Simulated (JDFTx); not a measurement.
# HfPt: equation of state with PBE

HfPt:

```
Pt Hf
1.0
     3.23000    0.00000    0.00000
     0.00000    3.23000    0.00000
     0.00000    0.00000    3.23000
Pt Hf
1 1
Direct
  0.50000 0.50000 0.50000
  0.00000 0.00000 0.00000
```

* Program: JDFTx 1.7.0 (patched build)
* Task: equation of state
* Functional: PBE
* Potentials or basis: PseudoDojo-SR-PBE-0.5-standard
* Cutoff: 1143 eV
* Density cutoff: 9143 eV
* k mesh: 8 × 8 × 8
* Occupations: fermi-dirac, width 0.05 eV
* Spin: no spin polarisation
* Bands: 22
* Density cutoff over wavefunction cutoff: 8
* Max SCF steps: 100
* SCF threshold on the energy: 1e-09 Ha
* Solver of the electrons: scf

```yaml
Equilibrium_volume: "18.52 Å³/atom (rough: see the caveat)"
Bulk_modulus: 184 GPa (rough)
```

Energy against volume, from the lowest point:
| volume (Å³/atom) | energy (meV/atom) |
| --- | --- |
| 15.838 | 276.18 |
| 16.175 | 200.16 |
| 16.512 | 137.68 |
| 16.849 | 87.47 |
| 17.186 | 48.44 |
| 17.523 | 19.58 |
| 17.860 | 0.00 |

Caveat: the minimum lies near or beyond the end of the volumes run. Spin-orbit coupling is left out, which matters for the levels of Hf, Pt.
